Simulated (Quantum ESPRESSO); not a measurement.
Crystal: CSO.

```
CELL_PARAMETERS angstrom
3.29399 1.90179 2.02352
-3.29399 1.90179 2.02352
0.00000 -3.80357 2.02352
ATOMIC_POSITIONS crystal
S 0.54100 0.54100 0.54100
O 0.99149 0.99149 0.99149
C 0.79770 0.79770 0.79770
```

The cell comes from a database or a generator and needn't be the stable form of this composition.

Base run:

| Quantity | Value |
| --- | --- |
| Program | Quantum ESPRESSO 7.5 |
| Functional | LDA |
| Potentials or basis | PseudoDojo 0.4.1 SR LDA standard |
| Cutoff | 1143 eV |
| Density cutoff | 4572 eV |
| k mesh | 6 × 6 × 6, shifted |
| Occupations | fermi-dirac, width 0.05 eV |
| Spin | no spin polarisation |

Its results: pressure -2.3 GPa; largest force 1.360 eV/Å; electronic dielectric tensor (diagonal) 1.90, 1.90, 2.86.

Task: The run is repeated on the same cell with these changes: functional from LDA to AM05; potentials or basis from PseudoDojo 0.4.1 SR LDA standard to PseudoDojo 0.4.1 SR PBE standard. What comes out?

Result: Pressure -0.3 GPa; largest force 1.078 eV/Å; electronic dielectric tensor (diagonal) 1.86, 1.86, 2.81.

Caveats: forces of over 1 eV/Å show positions far from the minimum, so gaps and moduli don't describe the material at rest (some runs); the potentials were made for another functional, which shifts forces and pressure (some runs).

Run times: of two timed runs behind this (inputs of 3 atoms), the shorter took 13 min of wall time and the longer 14 min, on one thread of Intel Xeon at 2.5 GHz (Skylake/Cascade Lake). The hosts were shared with other jobs.
